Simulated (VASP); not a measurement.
## Sr3SnO: relaxation of cell and atoms with PBEsol+D4

Sr3SnO:

```
Sn Sr O
1.0
     5.12000    0.00000    0.00000
     0.00000    5.12000    0.00000
     0.00000    0.00000    5.12000
Sn Sr O
1 3 1
Cartesian
  0.0000 0.0000 0.0000
  2.5600 2.5600 0.0000
  2.5600 0.0000 2.5600
  0.0000 2.5600 2.5600
  2.5600 2.5600 2.5600
```

```yaml
Program: VASP 6.6.1
Task: relaxation of cell and atoms
Functional: PBEsol
Dispersion: D4
Potentials_or_basis: VASP PAW PBE potentials, release 64 (Sn_d, Sr_sv, O)
Cutoff: 600 eV
k_mesh: 5 × 5 × 5
Occupations: fermi-dirac, width 0.05 eV
Spin: no spin polarisation
Further_INCAR_settings: ALGO = Normal; EDIFF = 1e-06; IBRION = 2; EDIFFG = -0.01; NSW = 40; ISIF = 3
```

The relaxed volume is 26.11 Å³/atom. The relaxed cell is a = 5.073 Å, b = 5.073 Å, c = 5.073 Å, α = 90.00°, β = 90.00°, γ = 90.00°, the space group after relaxing (to 0.05 Å) is Pm-3m (No. 221) and the energy gained by relaxing is 3.1 meV/atom. The ionic steps are 3 and the pressure after relaxing is 0.0 GPa. The band gap on the k mesh is none (metal or under the smearing width) and the dispersion energy per atom is -0.115 eV.

The path:
| step | energy change (eV) | largest force (eV/Å) | pressure (GPa) | volume (Å³) |
| --- | --- | --- | --- | --- |
| 1 | 0.0000 | 0.0000 | -1.31 | 134.22 |
| 2 | -0.0149 | 0.0000 | 0.23 | 129.99 |
| 3 | -0.0153 | 0.0000 | 0.00 | 130.57 |

Final structure:
```
Sn Sr O
1.0
     5.07321    0.00000    0.00000
     0.00000    5.07321    0.00000
     0.00000    0.00000    5.07321
Sn Sr O
1 3 1
Direct
  0.00000 0.00000 0.00000
  0.50000 0.50000 0.00000
  0.50000 0.00000 0.50000
  0.00000 0.50000 0.50000
  0.50000 0.50000 0.50000
```

Levels at points of the mesh, in eV from the Fermi level:
```tsv
k point	band 22	band 23	band 24	band 25	band 26	band 27	band 28	band 29
(0.00, 0.00, 0.00)	-3.55	-0.24	-0.24	0.11	0.11	0.11	0.48	0.48
```

Run time: 80 s on 1 thread of Intel(R) Xeon(R) Platinum 8488C (Sapphire Rapids), with other jobs on the host, peak memory 0.3 GiB.

Caveat: the PAW data sets were made with another functional, which shifts forces and pressure a little; pairwise dispersion overbinds metals, which lowers pressure and volume.
